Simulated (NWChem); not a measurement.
# C5H6 (cyclopentadiene): HF/def2-SVP

We compute energy and gradient of C5H6 (cyclopentadiene). 

Program for the calculation: NWChem 7.3.0.

1 further run of the same task is left out (set aside as unsound or not needed).

**Experimental background.**

NIST CCCBDB quotes, for the gas: dipole moment 0.42 D.

The results are compared with them further down.

## 1. Starting point

C5H6: 11 atoms, total charge 0, spin state singlet. SMILES: `C1=CCC=C1`. Geometry: relaxed at PBE0-D4/def2-TZVP.

Bond lengths: C1–C2 1.342 Å, C2–C3 1.493 Å, C3–C4 1.493 Å, C1–C5 1.460 Å, C4–C5 1.342 Å, C1–H6 1.082 Å, C2–H7 1.081 Å, C3–H8 1.098 Å, C3–H9 1.098 Å, C4–H10 1.081 Å, C5–H11 1.082 Å. Some angles: C1–C2–C3 109.1°, C2–C1–C5 109.2°, C2–C3–C4 103.4°, C3–C4–C5 109.1°, C1–C5–C4 109.2°, C1–C2–H7 126.8°, C3–C2–H7 124.1°, C2–C1–H6 126.1°, C5–C1–H6 124.7°, C2–C3–H8 112.0°.

## 2. Energy and gradient at HF/def2-SVP

c5h6.nw reads:

```
START c5h6
memory stack 880 mb heap 220 mb global 1100 mb
charge 0

GEOMETRY noautosym nocenter noautoz
   C     -1.190900     0.435600    -0.253200
   C     -0.728000     0.015400     0.934400
   C      0.696000    -0.404800     0.781800
   C      0.975900    -0.162000    -0.664000
   C     -0.129400     0.325400    -1.248800
   H     -2.189500     0.800700    -0.455900
   H     -1.275300    -0.023600     1.866100
   H      0.845500    -1.456900     1.058000
   H      1.366100     0.173100     1.432000
   H      1.927600    -0.357200    -1.138600
   H     -0.232600     0.597500    -2.291400
END

BASIS spherical bse
   C library def2-SVP
   H library def2-SVP
END

SCF
   singlet
   rhf
   thresh 1e-08
   maxiter 80
END

TASK scf gradient
```

Run with:

```sh
$ nwchem c5h6.nw > c5h6.out
```

Output:

```text
[...]
  functions       =   100
[...]
  wavefunction    = RHF
[...]
         Total SCF energy =   -192.652095306567
      One-electron energy =   -570.582621103202
      Two-electron energy =    220.516602070727
 Nuclear repulsion energy =    157.413923725908
        Time for solution =     13.5s
[...]
                         RHF ENERGY GRADIENTS
    atom               coordinates                        gradient
                 x          y          z           x          y          z
   1 C      -2.250475   0.823165  -0.478479    0.005577   0.001643  -0.015079
   2 C      -1.375721   0.029102   1.765760    0.008522  -0.004578   0.008473
   3 C       1.315249  -0.764961   1.477388   -0.007689   0.004272  -0.008676
   4 C       1.844184  -0.306136  -1.254778    0.007416  -0.004502   0.009496
   5 C      -0.244531   0.614917  -2.359890   -0.015073   0.003870   0.004387
   6 H      -4.137555   1.513104  -0.861526   -0.000641   0.000232  -0.000226
   7 H      -2.409968  -0.044598   3.526418    0.000164  -0.000174   0.000560
   8 H       1.597763  -2.753142   1.999330    0.000503  -0.000958   0.000643
   9 H       2.581555   0.327112   2.706088    0.000874   0.000223   0.000913
  10 H       3.642636  -0.675010  -2.151642    0.000510  -0.000223   0.000221
  11 H      -0.439550   1.129111  -4.330118   -0.000163   0.000195  -0.000713
[...]
```

Run time: 17 s. Hardware: 1 thread of Intel Xeon Platinum 8375C at 2.90GHz (Ice Lake), shared host; peak memory 0.099 GiB.

## 3. Results

At HF/def2-SVP:

```
                quantity          value
            total energy  -192.65210 Eh
           dipole moment         0.41 D
             HOMO energy       -8.41 eV
             LUMO energy        3.46 eV
           HOMO–LUMO gap       11.88 eV
largest force on an atom     0.831 eV/Å
```

In words: Mulliken charges run from -0.11 on C2 to +0.06 on H8. The largest force is 0.83 eV/Å: the shape isn't a stationary point for this species at this level. The measured dipole moment is 0.42 D (NIST CCCBDB); the computed value is within 0.01 D.
